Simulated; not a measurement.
# Relaxation of WO3

Wanted: the geometry at rest of WO3 (a database entry, slightly rescaled), relaxing the atoms in a fixed cell, and its electronic structure there.

Computed, not measured: unnamed code, DFT, PBE, no spin polarisation, plane waves, PAW.

## Step 1: The system as given

The structure is hexagonal, space group P6/mmm (No. 191). Conventional cell: a = 7.386 Å, b = 7.386 Å, c = 3.946 Å, α = 90.00°, β = 90.00°, γ = 120.00°. Around W (site symmetry mmm) lie 6 O at 1.91 to 1.97 Å. O (site symmetry mmm) has 2 W at 1.97 Å as nearest neighbours. Around O (site symmetry mm2) lie 2 W at 1.91 Å.

As a file:

```
W O
1.0
     3.69315    6.39672    0.00000
    -3.69315    6.39672    0.00000
     0.00000    0.00000    3.94617
W O
3 9
Direct
  0.50000 0.50000 0.00000
  0.50000 0.00000 0.00000
  0.00000 0.50000 0.00000
  0.50000 0.50000 0.50000
  0.50000 0.00000 0.50000
  0.00000 0.50000 0.50000
  0.21200 0.21200 0.00000
  0.78800 0.42400 0.00000
  0.57600 0.21200 0.00000
  0.78800 0.78800 0.00000
  0.21200 0.57600 0.00000
  0.42400 0.78800 0.00000
```

The first density is read from a saved solution for the starting cell.

## Step 2: The relaxation

File input.yaml:

```yaml
crystal:
  lattice:
    - [3.693146, 6.396714, 0.0]
    - [-3.693146, 6.396714, 0.0]
    - [0.0, 0.0, 3.946171]
  atoms:
    - { symbol: W, position: [0.5, 0.5, 0.0] }
    - { symbol: W, position: [0.5, 0.0, 0.0] }
    - { symbol: W, position: [0.0, 0.5, 0.0] }
    - { symbol: O, position: [0.5, 0.5, 0.5] }
    - { symbol: O, position: [0.5, 0.0, 0.5] }
    - { symbol: O, position: [0.0, 0.5, 0.5] }
    - { symbol: O, position: [0.212, 0.212, 0.0] }
    - { symbol: O, position: [0.788, 0.424, 0.0] }
    - { symbol: O, position: [0.576, 0.212, 0.0] }
    - { symbol: O, position: [0.788, 0.788, 0.0] }
    - { symbol: O, position: [0.212, 0.576, 0.0] }
    - { symbol: O, position: [0.424, 0.788, 0.0] }
  symmetry: { tolerance: 0.0003 }
kpoints:
  mp_grid: { grid: [4, 4, 7], shift: [0, 0, 0] }
magnetization:
  spin_polarized: false
scf:
  occupations: { method: fermi_dirac, width: 0.076 }
  lower_state_search: "off"
hamiltonian:
  pseudopotentials: { kind: paw }
  xc: pbe
basis:
  ecutwfc: 420
  fft_grid_basis: typed
relax:
  max_steps: 40
  f_tol: 0.03
output:
  forces: true
  stress: true
  eigenvalues: true
  bader: true
  populations: true
  elf: true
  write_potential: true
  volumetric_format: npy
  dos:
    e_range: [-12, 8]
    de: 0.05
    projected: { site_lists: { O: [O], W: [W] } }
checkpoint:
  read: saved_state
```

Command:

```sh
$ dft run input.yaml --threads 2 --pin off --max-ram 3584MiB --backend cpu --events-out ev --progress --plain --runs-dir out
```

Log, shortened:

```text
Warning: crystal.lattice misses the space group found at crystal.symmetry.tolerance 3.0e-4 in a digit that the deck types, which is why this is a warning: making the lattice exact moves one of its numbers by a whole unit of that number's last typed decimal, or more. The operation that it [...]
Warning: output.stress: scf.convergence.dr2_threshold = 1e-7 eV (the SCF's general default) is looser than the 1.2e-9 eV advised for a printed stress (1e-10 eV for each atom of the cell: 12). What an SCF threshold leaves in a stress goes as its square root, and in the free energy as the [...]
Warning: checkpoint.read: basis.xc_grid differs: saved 1, current 2 (points along each axis for each point of the dense box; where the key is left out runs that use forces, runs that use the stress, dielectric runs by a finite field, finite-displacement phonons, runs of [...]
Warning: RAYON_NUM_THREADS=2 ignored (pool sized by the plan → 2); use --threads N
[...]
Pseudopotentials: kind: paw
Pseudopotential: W, paw, valence charge 14, recommended cutoff 420 eV (normal), W.paw
Pseudopotential: O, paw, valence charge 6, recommended cutoff 420 eV (normal), O.paw
Functional definition: PBE
[...]
Crystal: 12 atoms, lattice volume = 186.449 Å³
Basis set: ecut = 420 eV, 3613 PW (Γ), exchange–correlation on 100×100×54 points (8 copies of the dense FFT grid, shifted against one another)
Bands: 60, of which v1, the nominal top of the filled ones, is band 48 counted from 1 (47 counted from 0)
Symmetry: 24 space group operations
Space group: P6/mmm (ITA 191), of the structure as read, at distance tolerance 1.7e-3 Å
k-points: 16 of 112
[...]
SCF iter   1: F=—  HF=-36264.448442 eV  |F-HF|=—  |Δ(HF+E_count)|=         —  Δρ=8.81e-4  dr2=7.29e-4  ethr=9.04e-7  ⟨swp⟩=3.0  Hψ=6033  notcnv=0
[...]
relax step   1: F+E_penalty+E_count = -36264.45191664 eV  Δ(F+E_penalty+E_count) = +0.000e0 eV  max|allowed force component| = 2.809e-1 eV/Å  Δτ_max = 0.0000 Å  (6 SCF iters, accepted)
[...]
relax step   2: F+E_penalty+E_count = -36264.46957138 eV  Δ(F+E_penalty+E_count) = -1.765e-2 eV  max|allowed force component| = 1.790e-2 eV/Å  Δτ_max = 0.0223 Å  (5 SCF iters, dr2 threshold 4.93e-6 eV, accepted)
[...]
SCF iter   1: F=—  HF=-36264.470483 eV  |F-HF|=—  |Δ(HF+E_count)|=         —  Δρ=3.62e-5  dr2=3.24e-6  ethr=3.35e-9  ⟨swp⟩=1.0  Hψ=2336  notcnv=0
[...]
```

## Step 3: More of the same log

Output, continued:

```text
SCF iter   2: F=—  HF=-36264.469573 eV  |F-HF|=—  |Δ(HF+E_count)|=   9.10e-4  Δρ=1.86e-5  dr2=1.23e-6  ethr=3.35e-9  ⟨swp⟩=2.3  Hψ=1645  notcnv=0
SCF iter   3: F=—  HF=-36264.469573 eV  |F-HF|=—  |Δ(HF+E_count)|=   9.66e-8  Δρ=1.20e-5  dr2=6.37e-7  ethr=1.28e-9  ⟨swp⟩=2.2  Hψ=1274  notcnv=0
SCF iter   4: F=-36264.469573 eV  HF=-36264.469573 eV  |F-HF|=3.49e-8  |Δ(HF+E_count)|=   1.18e-7  Δρ=6.99e-6  dr2=6.10e-8  ethr=1.04e-10  ⟨swp⟩=9.1  Hψ=6992  notcnv=0
SCF 3 converged in 4 iterations: F = -36264.469573 eV  dr2 = 6.10e-8
relax step   3: F+E_penalty+E_count = -36264.46957271 eV  Δ(F+E_penalty+E_count) = -1.326e-6 eV  max|allowed force component| = 1.820e-2 eV/Å  Δτ_max = 0.0000 Å  (4 SCF iters, accepted)
WARN: The output density's exchange-correlation potential varies sharply where the density is thin. Do not read a vacuum level from v_tot or v_xc, or from such a field of the output density. On a cell that repeats whose density bears no net charge and no dipole along the vacuum's axis use v_es (v_loc + v_h of the components); under efield.dipole_correction with no amplitude use v_es + v_field, which holds any external_charges[].barrier, or the levels of the report's work_function block, which leave it out; under a non-zero efield.amplitude the vacuum is tilted and has no level; on a cell that repeats and bears such a dipole with no correction it is tilted too, and efield.dipole_correction with no amplitude gives each side of its ramp a level where efield: is served; in a cell that repeats whose density bears a net charge (total_charge, or a fill off its count) it is curved and has none; of a slab under crystal.periodic whose density bears no net charge use v_es, which has a level on each side, short of where the two are joined; of another it falls or rises all the way out and has none; of a slab beside external_charges read slab_vacuum_level instead, which it has where they leave it neutral. The grid or the basis barely resolves most such structure, and the values can differ between equally converged runs; as a rule a tighter scf.convergence.dr2_threshold does not remove it. Where the density itself ripples (under the LDA too) a higher basis.ecutwfc lessens it. The files hold the spikes' plane waves up to the density's cutoff. Files: v_tot_of_output_density and the like, and their columns of v_z.tsv (output.write_potential); v_xc_of_output_density and the like, and their columns of v_comp_z.tsv (output.write_potential_components). Measured: with its Gaussian average of σ = 0.25 Å subtracted twice, the exchange-correlation potential is over 0.1 eV at 502 of the grid points where the equally averaged density (valence and model cores) is under 1e-3 e/Å³, and 1.85 eV at the most among them, at an averaged density of 2.3e-4 e/Å³. The input density's (outcome.potential() and, of a run that writes arrays, v_tot and v_xc) is over 0.1 eV, so measured, at 502 points of its own thin density, 1.85 eV at the most. See output.write_potential in the manual, Limitations
SCF converged after 4 iterations
Free energy (F): -36264.469573 eV
Harris-Foulkes:  -36264.469573 eV  (|F-HF|=3.49e-8)
Internal energy: -36264.466501 eV  (E = F + TS)
E sigma→0 (E₀):  -36264.468037 eV
Entropy (-TS):   -0.003071 eV (-0.256 meV/atom)
Fermi energy:    4.892126 eV
--- Per-component energies (eV) ---
  E_band       = -1195.990054
  E_kinetic    = 2900.194109
  E_local      = -10201.778193  (includes V_loc(G=0)·N_el)
  E_nonlocal   = 421.938724
  E_hartree    = 3960.223335
  E_xc         = -1453.241693
  E_vxc        = -1547.520630  (∫ρ·V_xc dr)
  E_paw        = -27104.807242  (= ΣΔE_a)
  E_vpaw       = -689.285193  (= ΣTr[D̂ρ^β])
  E_aug_tail   = 0.021774  (compensation charges beyond the density's cutoff)
  E_ewald      = -4787.017315
  E_smearing   = -0.003071  (= −TS)
  E_closure    = 0.000000  (closes the sum)
  Σ components = -36264.469573   (vs F -36264.469573, Δ=0.00e0)
--- Forces (eV/Å), atoms counted from 1 ---
  atom   1  W     -0.00000000     0.00000000     0.00000000
  atom   2  W      0.00000000     0.00000000    -0.00000000
  atom   3  W      0.00000000    -0.00000000     0.00000000
  atom   4  O      0.00000000    -0.00000000     0.00000000
  atom   5  O      0.00000000     0.00000000    -0.00000000
  atom   6  O     -0.00000000     0.00000000     0.00000000
  atom   7  O      0.00000000    -0.01820193     0.00000000
  atom   8  O      0.01576334    -0.00910097     0.00000000
  atom   9  O      0.01576334     0.00910097     0.00000000
  atom  10  O      0.00000000     0.01820193    -0.00000000
  atom  11  O     -0.01576334     0.00910097    -0.00000000
  atom  12  O     -0.01576334    -0.00910097     0.00000000
  max |Σ_I F_I| component: 6.94e-18 eV/Å
--- Stress (GPa, compression-positive) ---
        2.649156       0.000000      -0.000000
       -0.000000       2.649156       0.000000
       -0.000000       0.000000     -14.715944
  P = ⅓ Tr σ = -3.1392 GPa (-31.392 kbar)
--- Band table (eV; the first three rows and the last of 16) ---
  k-point 0: bands = ["-70.3556", "-70.3543", "-70.3543", "-34.6446", "-34.6394", "-34.6394", "-34.5724", "-34.5280", "-34.5280", "-34.4664", "-34.4595", "-34.4595", "-13.9356", "-13.4216", "-13.4216", "-12.6698", "-12.6698", "-12.6519", "-12.0794", "-11.9602", "-11.9602", "-2.5339", "-2.3313", "-2.3313", "-1.0931", "0.7110", "0.9677", "0.9677", "1.3298", "1.6558", "1.7692", "1.7692", "1.7907", "2.0384", "2.0384", "2.0796", "2.0796", "3.0175", "3.0175", "3.1299", "3.2928", "3.2928", "3.3431", "3.3431", "3.4941", "3.6834", "3.7282", "3.7282", "5.1427", "5.2467", "5.2467", "6.9232", "6.9232", "8.5380", "8.5602", "8.5602", "8.7290", "10.0381", "10.0381", "10.1970"]
  k-point 1: bands = ["-70.3556", "-70.3543", "-70.3543", "-34.6441", "-34.6389", "-34.6389", "-34.5720", "-34.5277", "-34.5277", "-34.4748", "-34.4679", "-34.4679", "-13.9037", "-13.4048", "-13.4048", "-12.4993", "-12.4993", "-12.4989", "-12.0746", "-11.9558", "-11.9558", "-2.5324", "-2.3293", "-2.3293", "-1.0813", "0.2532", "0.5540", "0.5540", "0.8247", "1.2778", "1.2778", "1.6530", "1.7751", "1.7751", "1.9593", "2.0518", "2.0518", "2.8830", "3.0649", "3.1018", "3.1018", "3.1084", "3.1084", "3.2861", "3.2861", "3.4762", "3.5050", "3.5050", "5.9623", "6.0422", "6.0422", "6.9310", "6.9310", "8.6758", "8.6972", "8.6972", "9.0313", "10.8237", "10.8237", "10.9284"]
  k-point 2: bands = ["-70.3555", "-70.3543", "-70.3543", "-34.6431", "-34.6380", "-34.6380", "-34.5711", "-34.5268", "-34.5268", "-34.4939", "-34.4867", "-34.4867", "-13.8470", "-13.3796", "-13.3796", "-12.1013", "-12.0636", "-12.0632", "-12.0632", "-11.9458", "-11.9458", "-2.5288", "-2.3266", "-2.3266", "-1.0548", "-0.5376", "-0.3860", "-0.3669", "-0.3669", "-0.0601", "-0.0601", "1.6382", "1.7614", "1.7614", "2.0638", "2.0638", "2.0756", "2.2984", "2.3405", "2.4121", "2.4121", "2.9054", "2.9054", "3.2928", "3.2928", "4.0876", "4.1518", "4.1518", "6.9428", "6.9428", "7.1860", "7.2466", "7.2466", "9.0870", "9.1038", "9.1038", "9.1978", "11.4252", "11.4252", "11.8909"]
  k-point 15: bands = ["-70.3551", "-70.3547", "-70.3542", "-34.6276", "-34.6238", "-34.5959", "-34.5939", "-34.5619", "-34.5374", "-34.5066", "-34.5041", "-34.5016", "-13.4894", "-13.2504", "-12.7973", "-12.7886", "-12.2358", "-12.2333", "-11.6978", "-11.6748", "-11.6518", "-1.9188", "-1.8382", "-1.6289", "-1.5958", "-1.4779", "-0.5151", "-0.4452", "-0.3252", "-0.3063", "-0.2735", "0.1750", "0.2146", "0.3397", "0.9079", "1.0880", "1.2588", "1.3790", "1.6634", "3.1009", "3.1139", "3.3650", "3.4219", "3.6328", "4.0049", "4.0273", "4.3833", "4.3953", "7.0443", "8.0017", "8.1600", "8.2255", "8.6357", "8.6532", "8.7469", "9.2234", "9.2785", "12.1558", "12.7270", "13.5355"]
--- Relaxed structure (3 steps of the walk, 3 accepted, 0 SCFs on fresh bases) ---
  F+E_penalty+E_count = -36264.46957271 eV   max|allowed force component| = 1.820e-2 eV/Å
  atoms:
    - { symbol: W, position: [0.49999999999999994, 0.49999999999999994, 3.00252082698772e-35] }
    - { symbol: W, position: [0.49999999999999994, 0.0, -7.030153817799503e-35] }
    - { symbol: W, position: [0.0, 0.49999999999999994, -5.198376483604782e-35] }
    - { symbol: O, position: [0.49999999999999994, 0.49999999999999994, 0.5] }
    - { symbol: O, position: [0.49999999999999994, 0.0, 0.5] }
    - { symbol: O, position: [0.0, 0.49999999999999994, 0.5] }
    - { symbol: O, position: [0.21374524799892589, 0.21374524799892589, -3.9369443904993096e-35] }
    - { symbol: O, position: [0.7862547520010741, 0.4274904959978518, 1.3195654717875263e-34] }
    - { symbol: O, position: [0.572509504002148, 0.21374524799892586, 1.8098002427321377e-36] }
    - { symbol: O, position: [0.786254752001074, 0.786254752001074, -3.9369443904993096e-35] }
    - { symbol: O, position: [0.21374524799892586, 0.572509504002148, 1.4822489054575518e-34] }
    - { symbol: O, position: [0.4274904959978518, 0.7862547520010741, -6.324371440769143e-36] }
--- Löwdin populations: 12 sites ---
  site symbol       q [e]
     0      W     12.1002
     1      W     12.1002
     2      W     12.1002
     3      O      6.6167
     4      O      6.6167
     5      O      6.6167
     6      O      6.5653
     7      O      6.5653
     8      O      6.5653
     9      O      6.5653
    10      O      6.5653
    11      O      6.5653
  spilling = 0.004765 (of n_electrons = 96.000000)
--- Bader charges: 12 sites ---
  site symbol  charge [e]  shift [e]
     0      W      3.0724     0.0056
     1      W      3.0723     0.0056
     2      W      3.0724     0.0056
     3      O     -1.0290     0.0009
     4      O     -1.0290     0.0009
     5      O     -1.0290     0.0009
     6      O     -1.0217     0.0023
     7      O     -1.0217     0.0023
     8      O     -1.0217     0.0023
     9      O     -1.0217     0.0023
    10      O     -1.0217     0.0023
    11      O     -1.0217     0.0023
  estimated error of the sums over rays = 4.8e-4 e
```

It took 62 s on 2 threads, shared host; peak memory 0.62 GiB.

Relaxation path:

```csv
step,energy from step 1 (eV/cell),largest force component (eV/Å)
1,0.0000,0.2809
2,-0.0177,0.0179
3,-0.0177,0.0182
```

Step 1 is the start. Step 3 solves the same geometry again.

The largest move, 0.02 Å, is shared by several atoms, O10 among them.

## Step 4: Total and projected density of states

States per cell by energy window, from dos.tsv and pdos.tsv (tetrahedra; eV from the Fermi level):

```csv
from,to,total,O p,W d
-4.5,-4.0,4.43,3.05,1.26
-4.0,-3.5,5.03,3.83,1.01
-3.5,-3.0,4.84,3.74,0.93
-3.0,-2.5,3.25,2.54,0.63
-2.5,-2.0,2.54,2.25,0.22
-2.0,-1.5,5.50,5.14,0.24
-1.5,-1.0,7.62,7.40,0.11
-1.0,-0.5,3.08,3.04,0.02
-0.5,0.0,0.68,0.68,0.00
0.0,0.5,0.04,0.00,0.04
0.5,1.0,0.34,0.04,0.29
1.0,1.5,0.84,0.20,0.64
1.5,2.0,1.04,0.29,0.73
2.0,2.5,3.65,1.15,2.40
```

On the mesh the valence top lies at -0.38 eV and the conduction bottom at 0.25 eV on this scale.

## Step 5: Atomic charges

By element, from the tables in the log (a charge is positive for electrons lost): Löwdin charges also hold the electrons that the projection spills.

```csv
element,atoms,Bader charge (e),Bader volume (Å³),Löwdin charge (e)
W,3,+3.07,9.3,+1.90
O,9,-1.03 to -1.02,14.6 to 15.7,-0.62 to -0.56
```

Löwdin charges rest on a small set of atomic orbitals that misses 0.5 % of the electrons, so they need not add up to the cell's charge and can differ from Bader's even in sign.

## Step 6: Maps of the fields

Maps in the plane spanned by b and c at height 0.500 along a (axes of the input's cell), one cell: b runs left to right (22 points from zero), c bottom to top (12 points), 90° apart. These are the smooth PAW fields, not the true ones near the nuclei.

Valence density. Ten steps from '0' (0.02 e/Å³) to '9' (7.67 e/Å³), finer at the low end (step k begins (100^(k/10) - 1)/99 of the way up):
```
9974577547999745775479
8753444435787534444357
5432222223454322222234
6642100124666421001246
9852000025898520000258
9963000036999630000369
9852000025898520000258
6642100124666421001246
5432222223454322222234
8753444435787534444357
9974577547999745775479
8975688657989756886579
```

ELF. Ten even steps from '0' (0.01) to '9' (0.82):
```
5862999926858629999268
8721699612787216996127
2211244211222112442112
9972000027999720000279
7995000059979950000599
2897100179828971001798
7995000059979950000599
9972000027999720000279
2211244211222112442112
8721699612787216996127
5862999926858629999268
0572999927505729999275
```

Atoms within 0.2 Å of the plane, in fractions of b and c: W at (0.50, 0.00), W at (0.00, 1.00), O at (0.50, 0.50), O at (0.00, 0.50).

At the density minimum on some short contacts:

```csv
contact,length (Å),minimum at (fraction),density (e/Å³),ELF
W1–O8,1.904,deep in a PAW sphere,–,–
```

```
fraction  W1–O8
     0.2   5.39
     0.3   4.06
     0.4   2.08
     0.5   1.12
     0.6    1.3
     0.7    2.5
     0.8   4.87
```

(Smooth valence density in e/Å³ at fractions of each contact.)

## Step 7: Summary of results

```
                            quantity                        value
                               moves                            1
                       energy gained                 1.5 meV/atom
                        largest move                   0.02 Å (O)
space group (0.01 Å), before / after              P6/mmm / P6/mmm
     pressure left in the fixed cell                     -3.1 GPa
                          gap (mesh)            0.63 eV, indirect
                    least direct gap                      1.41 eV
                       Bader charges  W +3.07, O -1.03 to -1.02 e
```

In the fixed cell the largest move of an atom is 0.02 Å; the energy fell by 1.5 meV per atom. The fixed cell still holds a mean pressure of -3.1 GPa, from stresses of opposite sign along its axes, so its shape would change if let free. The run held to 24 symmetry operations, so a lower structure without them is not ruled out. The levels show a gap of 0.63 eV, with the least direct gap at 1.41 eV; within 0.7 eV of the edges the states project mainly on O p (99 %) below and W d (87 %) and O p (12 %) above. The run has no spin-orbit coupling, which matters for the gap with elements this heavy. By Bader's partition W gives up most (+3.07 e) and O takes most (-1.02 e).

Limits of this run: the exchange-correlation potential is rough where the density is thin; the SCF threshold is loose for a stress.
